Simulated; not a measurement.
# MoW (Cmmm): notebook

The runs below take MoW through single point, equation of state, with LDA.

Program: an electronic-structure code. These are calculated values, not measurements. Logs are shortened: lines on timing, memory, paths and dates and some standing lists are left out, and cuts for length are marked.

## (1) The crystal as given

The structure is orthorhombic, space group Cmmm (No. 65). Conventional cell: a = 3.159 Å, b = 4.469 Å, c = 4.487 Å, α = 90.00°, β = 90.00°, γ = 90.00°. W (site symmetry mmm) is surrounded by 4 W at 2.74 Å and 4 Mo at 2.74 Å. Mo (site symmetry mmm) has 4 Mo at 2.74 Å and 4 W at 2.74 Å as nearest neighbours.

The cell comes from a database or a generator and needn't be the stable form of this composition.

## (2) Single point, LDA, 14.88 Å³/atom (volume scaled by 0.94)

input.yaml reads:

```yaml
crystal:
  lattice:
    - [1.5470433947, -2.1886886452, 0.0]
    - [1.5470433947, 2.1886886452, 0.0]
    - [0.0, 0.0, 4.395005197]
  atoms:
    - { symbol: W, position: [0.5, 0.5, 0.5] }
    - { symbol: Mo, position: [0.0, 0.0, 0.0] }
hamiltonian:
  xc: lda
  pseudopotentials: { kind: paw }
kpoints:
  mp_grid: { grid: [10, 10, 6] }
scf:
  occupations: { method: fermi_dirac, width: 0.05 }
output:
  forces: true
  stress: true
  eigenvalues: true
```

Potentials or basis: built-in PAW.

The run is started by

```console
> dft run input.yaml --threads 2 --pin off --max-ram 5632MiB --backend cpu --events-out ev --progress --plain --runs-dir out
```

What it wrote:

```text
Warning: RAYON_NUM_THREADS=2 ignored (pool sized by the plan → 2); use --threads N
Engine: dft, x86_64-unknown-linux-gnu
Pseudopotentials: kind: paw
Pseudopotential: W, paw, valence charge 14, recommended cutoff 420 eV (normal), W.paw
Pseudopotential: Mo, paw, valence charge 14, recommended cutoff 420 eV (normal), Mo.paw
Functional definition: SPW92
  exchange = slater_x
  correlation = pw_c
Crystal: 2 atoms, lattice volume = 29.763 Å³
Basis set: ecut = 420 eV, 609 PW (Γ)
Bands: 18, of which v1, the nominal top of the filled ones, is band 14 counted from 1 (13 counted from 0)
Symmetry: 8 space group operations
Space group: Cmmm (ITA 65), of the structure as read, at distance tolerance 3.1e-5 Å
k-points: 124 of 600
Non-local potential: W, projectors of the file, l = 0: 3, l = 1: 2, l = 2: 2, l = 3: 1
Non-local potential: Mo, projectors of the file, l = 0: 3, l = 1: 2, l = 2: 2, l = 3: 1
PAW form: soft (Blöchl's): semilocal exchange-correlation on the pseudo side does not see the compensation charge
PAW frozen core: W, regenerated for the run's functional, and the local potential with it (the file was generated under x = pbe(κ = 0.804, μ = 0.2195149727645171), c = pbe(β = 0.06672455060314922))
PAW frozen core: Mo, regenerated for the run's functional, and the local potential with it (the file was generated under x = pbe(κ = 0.804, μ = 0.2195149727645171), c = pbe(β = 0.06672455060314922))
PAW one-centre angular grid: W, 590 points (default); XC on 64 Gauss nodes
PAW one-centre angular grid: Mo, 590 points (default); XC on 64 Gauss nodes
Initial density: superposition of atomic densities (neutral atoms: chi_scale 0, normalization atom), corrected by the library's trained network
Initial wavefunctions: pseudopotential atomic-orbital guess
Functional: x = slater, c = lda
SCF iter   1: F=—  HF=-14972.686726 eV  |F-HF|=—  |Δ(HF+E_count)|=         —  Δρ=9.33e-3  dr2=4.98e-2  ethr=1.77e-3  ⟨swp⟩=5.3  Hψ=10159  notcnv=0
preconditioner: auto → none  [metal: Δε(μ)=0.014 eV  Ē_g=5.493 eV  σ=0.050 eV  W_gap=0.07  n_scr=6 (ndim 8)  ℏωp=23.6 eV  f_vac=0.000  D(μ)=1.38/eV (n_scr^D=18)  sad-step TF]
SCF iter   2: F=—  HF=-14972.684979 eV  |F-HF|=—  |Δ(HF+E_count)|=   1.75e-3  Δρ=6.85e-3  dr2=3.39e-2  ethr=1.78e-4  ⟨swp⟩=1.0  Hψ=3229  notcnv=0
SCF iter   3: F=—  HF=-14972.680923 eV  |F-HF|=—  |Δ(HF+E_count)|=   4.06e-3  Δρ=1.20e-3  dr2=1.19e-4  ethr=1.21e-4  ⟨swp⟩=2.0  Hψ=2697  notcnv=0
SCF iter   4: F=—  HF=-14972.680890 eV  |F-HF|=—  |Δ(HF+E_count)|=   3.36e-5  Δρ=2.12e-4  dr2=1.66e-5  ethr=4.23e-7  ⟨swp⟩=2.2  Hψ=3668  notcnv=0
SCF iter   5: F=—  HF=-14972.680887 eV  |F-HF|=—  |Δ(HF+E_count)|=   2.36e-6  Δρ=3.36e-5  dr2=6.64e-7  ethr=5.93e-8  ⟨swp⟩=2.0  Hψ=2657  notcnv=0  defer=1
SCF iter   6: F=-14972.680887 eV  HF=-14972.680887 eV  |F-HF|=3.64e-9  |Δ(HF+E_count)|=   5.04e-8  Δρ=5.67e-6  dr2=7.05e-9  ethr=3.57e-10  ⟨swp⟩=5.7  Hψ=8288  notcnv=0
SCF 1 converged in 6 iterations: F = -14972.680887 eV  dr2 = 7.05e-9
SCF converged after 6 iterations
Free energy (F): -14972.680887 eV
Harris-Foulkes:  -14972.680887 eV  (|F-HF|=3.64e-9)
Internal energy: -14972.669531 eV  (E = F + TS)
E sigma→0 (E₀):  -14972.675209 eV
Entropy (-TS):   -0.011357 eV (-5.678 meV/atom)
Fermi energy:    23.045835 eV
--- Per-component energies (eV) ---
  E_band       = -105.383965
  E_kinetic    = 897.222500
  E_local      = -1315.046678  (includes V_loc(G=0)·N_el)
  E_nonlocal   = 154.602548
  E_hartree    = 453.094281
  E_xc         = -449.514730
  E_vxc        = -470.261637  (∫ρ·V_xc dr)
  E_paw        = -11399.484047  (= ΣΔE_a)
  E_vpaw       = -278.090135  (= ΣTr[D̂ρ^β])
  E_aug_tail   = -0.000031  (compensation charges beyond the density's cutoff)
  E_ewald      = -3314.299343
  E_core_change = 0.755969  (= ΣΔE_core)
  E_smearing   = -0.011357  (= −TS)
  E_closure    = -0.000000  (closes the sum)
  Σ components = -14972.680887   (vs F -14972.680887, Δ=0.00e0)
--- Forces (eV/Å), atoms counted from 1 ---
  atom   1  W     -0.00000000     0.00000000     0.00000000
  atom   2  Mo     0.00000000     0.00000000     0.00000000
  max |Σ_I F_I| component: 1.26e-29 eV/Å
--- Stress (GPa, compression-positive) ---
        8.661923       0.000000       0.000000
        0.000000       7.986223       0.000000
        0.000000       0.000000       7.205912
  P = ⅓ Tr σ = 7.9514 GPa (79.514 kbar)
--- Band table (eV; the first three rows and the last of 124) ---
  k-point 0: bands = ["-50.9603", "-38.0266", "-15.4915", "-14.7816", "-14.5091", "-12.0099", "-11.6104", "-11.3916", "14.1276", "16.9919", "19.2169", "21.5230", "21.5294", "21.6023", "24.3992", "24.6889", "24.8451", "25.3222"]
  k-point 1: bands = ["-50.9601", "-38.0274", "-15.4507", "-14.7778", "-14.5091", "-12.0681", "-11.6171", "-11.3915", "14.4406", "17.1130", "19.3417", "21.3268", "21.4817", "21.9277", "23.4204", "24.5631", "24.8354", "25.2606"]
  k-point 2: bands = ["-50.9599", "-38.0291", "-15.3649", "-14.7700", "-14.5090", "-12.1882", "-11.6305", "-11.3914", "15.2190", "17.3465", "19.6990", "20.8318", "21.2674", "21.9390", "22.8690", "24.1844", "24.8229", "24.9561"]
  k-point 123: bands = ["-50.8022", "-37.7477", "-15.8675", "-15.3241", "-15.0711", "-12.7959", "-12.2104", "-11.9706", "17.8576", "18.1778", "19.2152", "19.2585", "22.0438", "22.3823", "23.1624", "23.2766", "27.6689", "29.1834"]
```

Run time: 3.6 s. Hardware: 2 threads of Intel Xeon at 2.70GHz, shared host; peak memory 0.37 GiB.

Results:

```yaml
Free_energy: -14972.6809 eV
Pressure: 8.0 GPa
Band_gap_on_the_k_mesh: none (metal or under the smearing width)
```

Caveat: the PAW data sets come from PBE, with cores solved anew for the run's functional, which leaves a small shift of forces and pressure.

## (3) Single point, LDA, 15.20 Å³/atom (volume scaled by 0.96)

input.yaml, as its differences from that of step 2:

```diff
@@ -2,5 +2,5 @@
   lattice:
-    - [1.5470433947, -2.1886886452, 0.0]
-    - [1.5470433947, 2.1886886452, 0.0]
-    - [0.0, 0.0, 4.395005197]
+    - [1.5579384254, -2.2041024533, 0.0]
+    - [1.5579384254, 2.2041024533, 0.0]
+    - [0.0, 0.0, 4.4259569576]
   atoms:
@@ -19 +19,5 @@
   eigenvalues: true
+  write_density: true
+  write_potential: true
+  elf: true
+  volumetric_format: npy
```

Potentials or basis: built-in PAW.

The run is started by

```console
> dft run input.yaml --threads 2 --pin off --max-ram 5632MiB --backend cpu --events-out ev --progress --plain --runs-dir out
```

Run time: 3.6 s. Hardware: 2 threads of Intel Xeon at 2.70GHz, shared host; peak memory 0.38 GiB.

Results (log left out):

| Item | Value |
| --- | --- |
| Free energy | -14972.6983 eV |
| Pressure | 1.0 GPa |
| Band gap on the k mesh | none (metal or under the smearing width) |

Caveat: the PAW data sets come from PBE, with cores solved anew for the run's functional, which leaves a small shift of forces and pressure.

## (4) Single point, LDA, 15.51 Å³/atom (volume scaled by 0.98)

input.yaml reads:

```yaml
crystal:
  lattice:
    - [1.5686831679, -2.2193036402, 0.0]
    - [1.5686831679, 2.2193036402, 0.0]
    - [0.0, 0.0, 4.4564817633]
  atoms:
    - { symbol: W, position: [0.5, 0.5, 0.5] }
    - { symbol: Mo, position: [0.0, 0.0, 0.0] }
hamiltonian:
  xc: lda
  pseudopotentials: { kind: paw }
kpoints:
  mp_grid: { grid: [10, 10, 6] }
scf:
  occupations: { method: fermi_dirac, width: 0.05 }
output:
  forces: true
  stress: true
  eigenvalues: true
```

The run is started by

```console
> dft run input.yaml --threads 2 --pin off --max-ram 5632MiB --backend cpu --events-out ev --progress --plain --runs-dir out
```

Run time: 3.4 s. Hardware: 2 threads of Intel Xeon at 2.70GHz, shared host; peak memory 0.38 GiB.

Results (log left out):

```
Free energy            : -14972.6897 eV
Pressure               : -5.2 GPa
Band gap on the k mesh : none (metal or under the smearing width)
```

Caveat: the PAW data sets come from PBE, with cores solved anew for the run's functional, which leaves a small shift of forces and pressure.

## (5) Single point, LDA, 15.83 Å³/atom

input.yaml, as its differences from that of step 4:

```diff
@@ -2,5 +2,5 @@
   lattice:
-    - [1.5686831679, -2.2193036402, 0.0]
-    - [1.5686831679, 2.2193036402, 0.0]
-    - [0.0, 0.0, 4.4564817633]
+    - [1.5792827, -2.23429939, 0.0]
+    - [1.5792827, 2.23429939, 0.0]
+    - [0.0, 0.0, 4.48659404]
   atoms:
@@ -19 +19,5 @@
   eigenvalues: true
+  write_density: true
+  write_potential: true
+  elf: true
+  volumetric_format: npy
```

The run is started by

```console
> dft run input.yaml --threads 2 --pin off --max-ram 5632MiB --backend cpu --events-out ev --progress --plain --runs-dir out
```

It took 3.5 s on 2 threads of Intel Xeon at 2.70GHz, shared host; peak memory 0.38 GiB.

It converged, with:

```yaml
Free_energy: -14972.6577 eV
Pressure: -10.9 GPa
Band_gap_on_the_k_mesh: none (metal or under the smearing width)
```

Caveat: the PAW data sets come from PBE, with cores solved anew for the run's functional, which leaves a small shift of forces and pressure.

## (6) Single point, LDA, 16.15 Å³/atom (volume scaled by 1.02)

input.yaml reads:

```yaml
crystal:
  lattice:
    - [1.5897418306, -2.2490965059, 0.0]
    - [1.5897418306, 2.2490965059, 0.0]
    - [0.0, 0.0, 4.5163074492]
  atoms:
    - { symbol: W, position: [0.5, 0.5, 0.5] }
    - { symbol: Mo, position: [0.0, 0.0, 0.0] }
hamiltonian:
  xc: lda
  pseudopotentials: { kind: paw }
kpoints:
  mp_grid: { grid: [10, 10, 6] }
scf:
  occupations: { method: fermi_dirac, width: 0.05 }
output:
  forces: true
  stress: true
  eigenvalues: true
```

Potentials or basis: built-in PAW.

The run is started by

```console
> dft run input.yaml --threads 2 --pin off --max-ram 5632MiB --backend cpu --events-out ev --progress --plain --runs-dir out
```

Run time: 5.7 s. Hardware: 2 threads of Intel Xeon at 2.70GHz, shared host; peak memory 0.38 GiB.

The run converged. Its results:

```yaml
Free_energy: -14972.6045 eV
Pressure: -15.9 GPa
Band_gap_on_the_k_mesh: none (metal or under the smearing width)
```

Caveat: the PAW data sets come from PBE, with cores solved anew for the run's functional, which leaves a small shift of forces and pressure.

## (7) Single point, LDA, 16.46 Å³/atom (volume scaled by 1.04)

input.yaml, as its differences from that of step 6:

```diff
@@ -2,5 +2,5 @@
   lattice:
-    - [1.5897418306, -2.2490965059, 0.0]
-    - [1.5897418306, 2.2490965059, 0.0]
-    - [0.0, 0.0, 4.5163074492]
+    - [1.6000651188, -2.2637014379, 0.0]
+    - [1.6000651188, 2.2637014379, 0.0]
+    - [0.0, 0.0, 4.5456349427]
   atoms:
```

The run is started by

```console
> dft run input.yaml --threads 2 --pin off --max-ram 5632MiB --backend cpu --events-out ev --progress --plain --runs-dir out
```

It took 2.8 s on 2 threads of Intel Xeon at 2.70GHz, shared host; peak memory 0.38 GiB.

Results (log left out):

| Item | Value |
| --- | --- |
| Free energy | -14972.5324 eV |
| Pressure | -20.5 GPa |
| Band gap on the k mesh | none (metal or under the smearing width) |

Caveat: the PAW data sets come from PBE, with cores solved anew for the run's functional, which leaves a small shift of forces and pressure.

## (8) Single point, LDA, 16.78 Å³/atom (volume scaled by 1.06)

input.yaml, as its differences from that of step 7:

```diff
@@ -2,5 +2,5 @@
   lattice:
-    - [1.6000651188, -2.2637014379, 0.0]
-    - [1.6000651188, 2.2637014379, 0.0]
-    - [0.0, 0.0, 4.5456349427]
+    - [1.6102568911, -2.2781203072, 0.0]
+    - [1.6102568911, 2.2781203072, 0.0]
+    - [0.0, 0.0, 4.5745888122]
   atoms:
@@ -19 +19,5 @@
   eigenvalues: true
+  write_density: true
+  write_potential: true
+  elf: true
+  volumetric_format: npy
```

The run is started by

```console
> dft run input.yaml --threads 2 --pin off --max-ram 5632MiB --backend cpu --events-out ev --progress --plain --runs-dir out
```

Run time: 5.5 s. Hardware: 2 threads of Intel Xeon at 2.70GHz, shared host; peak memory 0.39 GiB.

The run converged. Its results:

```yaml
Free_energy: -14972.4433 eV
Pressure: -24.5 GPa
Band_gap_on_the_k_mesh: none (metal or under the smearing width)
```

Caveat: the PAW data sets come from PBE, with cores solved anew for the run's functional, which leaves a small shift of forces and pressure.

## (9) Equation of state, LDA

Potentials or basis: built-in PAW.

This step only gathers the single runs of the series.

What came out:

* Equilibrium volume: 15.25 Å³/atom
* Bulk modulus at fixed shape and positions: 312 GPa
* Pressure derivative of the bulk modulus: 4.2

Energy against volume, from the lowest point:
```tsv
volume (Å³/atom)	energy (meV/atom)
14.881	8.73
15.198	0.00
15.515	4.30
15.831	20.33
16.148	46.91
16.465	82.96
16.781	127.51
```

Caveat: the cell was scaled at fixed shape and fractional positions, which overstates the stiffness of a crystal with free parameters, most of all of layers and chains.
